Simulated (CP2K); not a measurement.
Runs of CP2K 2026.2 on ScF3. It takes space group Pm-3m (No. 221, cubic). The conventional cell has a = 4.012 Å, b = 4.012 Å, c = 4.012 Å, α = 90.00°, β = 90.00°, γ = 90.00°. Around Sc (site symmetry m-3m) lie 6 F at 2.01 Å. Around F (site symmetry 4/mmm) lie 2 Sc at 2.01 Å. 

```csv
level,potentials or basis,smearing,EPS_DEFAULT,NGRIDS,points a segment of the path (NPOINTS),bands added on the path,CUTOFF of the grids,gap on the mesh (eV),pressure (GPa)
PBE,"POTENTIAL_UZH Sc GTH-PBE-q11, F GTH-PBE-q7; TZVP-MOLOPT-PBE-GTH basis",fermi-dirac 0.05 eV,1.0E-10,4,6,6,750 Ry,(c),(b)
LDA,"GTH_POTENTIALS Sc GTH-PADE-q11, F GTH-PADE-q7; TZVP-MOLOPT-PBE-GTH basis",fermi-dirac 0.05 eV,1.0E-10,5,10,6,750 Ry,6.16,-2.9
TB-mBJ,"POTENTIAL_UZH Sc GTH-PBE-q11, F GTH-PBE-q7; TZVP-MOLOPT-PBE-GTH basis",fermi-dirac 0.01 eV,1.0E-9,5,6,4,1100 Ry,6.46,-
PBEsol,"POTENTIAL_UZH Sc GTH-PBE-q11, F GTH-PBE-q7; TZVP-MOLOPT-PBE-GTH basis",fermi-dirac 0.05 eV,1.0E-9,4,6,6,750 Ry,6.21,0.8
r2SCAN,"POTENTIAL_UZH Sc GTH-SCAN-q11, F GTH-SCAN-q7; TZVP-MOLOPT-SCAN-GTH basis",fermi-dirac 0.05 eV,1.0E-9,4,8,4,1100 Ry,(a),1.2
```

Alike in all rows: task band structure; no spin polarisation; cell as given; k mesh 7 × 7 × 7.

Q: Fill in the values left out.

A: (a) 6.93; (b) 3.7; (c) 6.23.

Caveats: the basis of atomic orbitals isn't converged, which shifts pressures, moduli and gaps; the potentials were made for another functional, which shifts forces and pressure (some runs); this is a model potential without an energy functional, so only levels have meaning (some runs).

A k mesh can miss the band edges.

Wall times with 4 atoms in the input: PBEsol band structure, 25 s; LDA band structure, 28 s; PBE band structure, 30 s; r2SCAN band structure, 50 s; TB-mBJ band structure, 54 s. They ran on 2 threads of Arm Neoverse V1. Launch command: `OMP_NUM_THREADS=2 cp2k.psmp -i scf3_bands.inp -o scf3_bands.out`. This isn't a like-for-like benchmark. The hosts were shared with other jobs, which can slow a run.
